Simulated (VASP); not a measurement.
NaHO, 3 atoms in the cell. The typed cell holds 3 atoms: a = 3.361 Å, b = 3.361 Å, c = 3.361 Å, α = 69.08°, β = 69.08°, γ = 69.08°. The cell comes from a database or a generator and needn't be the stable form of this composition. The cell isn't the ideal one: atom 3 (O) moved by (-0.450, +0.225) A along [1 1 0] and z.

| Item | Value |
| --- | --- |
| Program | VASP 6.6.1 |
| Task | single point |
| Functional | PBE |
| Potentials or basis | VASP PAW PBE potentials, release 64 (Na_pv, H, O) |
| Cutoff | 520 eV |
| k mesh | 9 × 9 × 9 |
| Occupations | gaussian, width 0.05 eV |
| Spin | no spin polarisation |
| Dipole correction | no |
| Further INCAR settings | ALGO = Fast; EDIFF = 1e-07; NBANDS = 14 |

Potentials or basis: VASP PAW PBE potentials, release 64 (Na_pv, H, O).

The run is started by

```console
$ cat potpaw_PBE.64/Na_pv/POTCAR potpaw_PBE.64/H/POTCAR potpaw_PBE.64/O/POTCAR > POTCAR
$ mpirun -np 1 vasp_std > vasp.out
```

Hardware: 1 thread of Intel(R) Xeon(R) 6975P-C (Granite Rapids), with other jobs on the host.

Q: How long does it take, and how much memory?

A: Wall time 100 s on 1 thread of Intel(R) Xeon(R) 6975P-C (Granite Rapids) (shared host), peak memory 0.27 GiB. Counts: scf iterations 16, k points 365.
